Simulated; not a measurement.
One input, then a changed one: InHg

First run: DFT, PBEsol, all-electron LAPW, scalar-relativistic.

Command: `dft run input.yaml --threads 1 --pin off --max-ram 2048MiB --backend cpu --events-out ev --progress --plain --runs-dir out` It took 78 s on 1 thread of Arm Neoverse V2, with other jobs on the host, peak memory 0.82 GiB.

```yaml
crystal:
  lattice:
    - [1.6949165679, 0.9785605367, 4.1241416802]
    - [-1.6949165679, 0.9785605367, 4.1241416802]
    - [0.0, -1.9571210734, 4.1241416802]
  atoms:
    - { symbol: In, position: [0.5, 0.5, 0.5] }
    - { symbol: Hg, position: [0.0, 0.0, 0.0] }
kpoints:
  mp_grid: { grid: [12, 12, 12] }
  band_path:
    path:
      - [0.0, 0.0, 0.0]
      - [0.5, 0.5, 0.5]
      - [0.7958000132, 0.2041999868, 0.5]
      - [0.5, -0.2041999868, 0.2041999868]
      - [0.5, 0.0, 0.0]
      - [0.0, 0.0, 0.0]
      - [0.3520999934, -0.3520999934, 0.0]
      - [0.6479000066, 0.0, 0.3520999934]
      - [0.5, 0.0, 0.5]
    npoints: 6
scf:
  occupations: { method: fermi_dirac, width: 0.05 }
hamiltonian:
  xc: pbesol
  pseudopotentials: { kind: all_electron, lapw: { basis_error: 0.001 } }
output:
  forces: true
  stress: true
  eigenvalues: true
  populations: true
```

The base volume is that of a database entry, so it needn't be at zero pressure; the structure needn't be the stable phase, at rest or compressed.

This run: volume at 0.8 of the series' base cell.

It converges in 8 SCF iterations at a pressure of 13.43 GPa.

The input is then changed:

```diff
 kpoints:
-  mp_grid: { grid: [12, 12, 12] }
+  mp_grid: { grid: [15, 15, 15] }
   band_path:
```

Question: Predict the outcome of the changed run.

Answer: It converges in 8 SCF iterations at a pressure of 13.39 GPa, free energy -0.6 meV/atom against the first run's. Results part of its log:
```
SCF 1 converged in 8 iterations: F = -693657.786351 eV  dr2 = 3.74e-9
NSCF: frozen V_eff on 49 k-points
SCF converged after 8 iterations
Free energy (F): -693657.786351 eV
Harris-Foulkes:  -693657.786351 eV  (|F-HF|=5.82e-10)
Internal energy: -693657.779281 eV  (E = F + TS)
E sigma→0 (E₀):  -693657.782816 eV
Entropy (-TS):   -0.007070 eV (-3.535 meV/atom)
Fermi energy:    19.926925 eV
--- Per-component energies (eV) ---
  E_band       = -5020.928783
  E_kinetic    = 778414.932253
  E_xc         = -14271.161632
  E_electrostatic = -1457801.549902  (all electrons and nuclei)
  E_smearing   = -0.007070  (= −TS)
  E_closure    = 0.000000  (closes the sum)
  E_atoms      = -693654.455012  (free atoms, spherical and without spin; not in F)
  Σ components = -693657.786351   (vs F -693657.786351, Δ=0.00e0)
[... lines left out ...]
  atom   1  In    -0.00000000    -0.00000000    -0.00000000
  atom   2  Hg     0.00000000     0.00000000     0.00000000
  max |Σ_I F_I| component: 6.57e-31 eV/Å
--- Stress (GPa, compression-positive) ---
       12.236680       0.000000       0.000000
        0.000000      12.236680       0.000000
        0.000000       0.000000      15.698886
  P = ⅓ Tr σ = 13.3907 GPa (133.907 kbar)
--- Band table (eV; the first three rows and the last of 344) ---
  k-point 0: bands = ["-326.0150", "-326.0150", "-326.0107", "-326.0107", "-326.0019", "-95.9525", "-95.6666", "-73.9348", "-73.9348", "-73.9314", "-73.9301", "-73.9285", "-73.9285", "-73.9239", "-54.1979", "-54.1979", "-54.1810", "-44.3796", "-44.3040", "-44.3040", "4.9119", "4.9615", "4.9615", "5.0971", "5.0971", "8.7241", "11.6389", "12.1403", "12.1403", "12.4796", "12.4796", "18.4044", "21.2179", "27.1065", "27.1065", "29.2971", "30.5834", "31.4479", "31.4479"]
  k-point 1: bands = ["-326.0150", "-326.0150", "-326.0107", "-326.0107", "-326.0019", "-95.9525", "-95.6666", "-73.9348", "-73.9348", "-73.9314", "-73.9301", "-73.9285", "-73.9285", "-73.9239", "-54.1981", "-54.1980", "-54.1810", "-44.3796", "-44.3046", "-44.3041", "4.9207", "4.9603", "4.9729", "5.0919", "5.0994", "8.8156", "11.6639", "12.1202", "12.1693", "12.4240", "12.4608", "18.4872", "21.3184", "26.4186", "27.0067", "29.1286", "30.3478", "30.8745", "31.1566"]
  k-point 2: bands = ["-326.0150", "-326.0150", "-326.0107", "-326.0107", "-326.0019", "-95.9525", "-95.6666", "-73.9348", "-73.9348", "-73.9314", "-73.9301", "-73.9285", "-73.9285", "-73.9239", "-54.1987", "-54.1981", "-54.1809", "-44.3794", "-44.3062", "-44.3046", "4.9335", "4.9686", "5.0035", "5.0775", "5.1076", "9.0871", "11.7242", "12.0750", "12.2525", "12.2811", "12.4077", "18.6926", "21.6281", "24.8765", "26.7544", "28.8621", "29.2999", "30.2884", "30.4312"]
  k-point 343: bands = ["-326.0150", "-326.0150", "-326.0107", "-326.0107", "-326.0019", "-95.9524", "-95.6667", "-73.9348", "-73.9348", "-73.9314", "-73.9301", "-73.9285", "-73.9285", "-73.9239", "-54.1981", "-54.1980", "-54.1809", "-44.3800", "-44.3046", "-44.3042", "4.9842", "5.0054", "5.0210", "5.1387", "5.1500", "10.9956", "11.3017", "11.9997", "12.0028", "12.3280", "12.3339", "12.4724", "26.9881", "27.7577", "28.9139", "30.3067", "30.5479", "31.3984", "31.9059"]
--- Löwdin populations: 2 sites ---
  site symbol       q [e]
     0     In     49.9299
     1     Hg     78.9093
  spilling = 0.001246 (of n_electrons = 129.000000)
```
